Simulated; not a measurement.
## How much do the gradients of Rh2O3 depend on the method?

Cell: a Materials Project structure (computed, not necessarily an observed phase).

```cif
data_Rh2O3
_symmetry_space_group_name_H-M 'R-3c:H'
_symmetry_Int_Tables_number 167
_cell_length_a 5.1432
_cell_length_b 5.1432
_cell_length_c 13.8875
_cell_angle_alpha 90.000
_cell_angle_beta 90.000
_cell_angle_gamma 120.000
loop_
_atom_site_label
_atom_site_type_symbol
_atom_site_symmetry_multiplicity
_atom_site_Wyckoff_symbol
_atom_site_fract_x
_atom_site_fract_y
_atom_site_fract_z
Rh Rh 12 c 0.0000 0.0000 0.8492
O O 18 e 0.6332 0.6667 0.4167
```

One atom of each set is listed; the run and its k-mesh use a cell of 10 atoms with edges of 5.50, 5.50, 5.50 Å.

First run. All values are calculated (DFT, PBE, plane waves and PAW, scalar-relativistic, 420 eV cutoff, Γ-centred 6×6×6 k-points, Fermi–Dirac smearing 0.01 eV), not measured.

```json
{"site": "Rh", "V_zz (10²¹ V/m²)": "0.15", "η": "0.00"}
{"site": "O", "V_zz (10²¹ V/m²)": "-5.31", "η": "0.26"}
```

Second run. The same atoms and settings, except that the functional is r2SCAN and the cutoff is 500 eV.

Question: What does the second run give?

Answer: 

```
site   V_zz     η  change of V_zz
  Rh   0.12  0.00           -0.03
   O  -5.35  0.28           -0.04
```

The largest change of V_zz is on O, from -5.31 to -5.35. In per cent, |V_zz| changes by +1 on O (all sites that start above 0.5).

Without spin–orbit coupling (the program notes it for Rh) the gradients can shift by some per cent, and by up to a factor of two, as the program warns. With these PAW files V_zz is typically within 2 to 3 % of all-electron values, but misses above 10 % occur on Rh.
For the first run: At this cell the PBE pressure is 5 GPa, so with PBE the cell would grow if it were relaxed. The entry's cell may itself be off. With a gap of 0.6 eV on this mesh, small gradients can still move by 0.1 × 10²¹ V/m² or more as the k-mesh gets denser.
For the second run: With a gap of 1.0 eV on this mesh, small gradients can still move by 0.1 × 10²¹ V/m² or more as the k-mesh gets denser.

Cost: of two timed runs behind this (inputs of 10 atoms), the shorter needed 13 s of wall time and the longer 28 s, on one thread of Arm Neoverse V2. Launch command: `dft run input.yaml --threads 1 --pin off --max-ram 3072MiB --backend cpu --events-out ev --progress --plain --runs-dir out`. The hosts were shared with other jobs. The program was a development build.
